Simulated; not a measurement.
## One structure type, 3 elements: SiBr4, GeBr4, SnBr4

All values are calculated (DFT, r2SCAN, plane waves and PAW, scalar-relativistic, 500 eV cutoff), not measured. The cells come from the Materials Project (computed, not necessarily observed phases), with the atoms as given. Spin–orbit coupling is left out. All compounds take space group P2_1/c with the same Wyckoff sites and nearly the same cell shape, and differ in the element M (Si, Ge, Sn). Sites are named by their Wyckoff letter. V_zz in 10²¹ V/m².

| M | compound | source | cell edges (Å) | first shell of M on e | M on e: V_zz (η) |
| --- | --- | --- | --- | --- | --- |
| Si | SiBr4 | MP | 10.406, 6.823, 10.575; β = 102.9° | 4 Br at 2.20 Å | -0.037 (0.77) |
| Ge | GeBr4 | MP | 10.426, 6.884, 10.626; β = 102.8° | 4 Br at 2.28 Å | -0.16 (0.50) |
| Sn | SnBr4 | MP | 10.591, 7.134, 10.722; β = 102.4° | 4 Br at 2.46 Å | ? |

(1) Estimate the values withheld for SnBr4.

## Answers

(1) Sn on e: -0.39 (0.93). Where η is near 1 the sign of V_zz means little.

Time and hardware: 3 timed runs behind this (inputs of 20 atoms) needed 3.1 to 3.2 min of wall time each, on one thread of Arm Neoverse V2 or Intel Xeon Platinum 8488C (Sapphire Rapids). The hosts were shared, and the program was a development build.
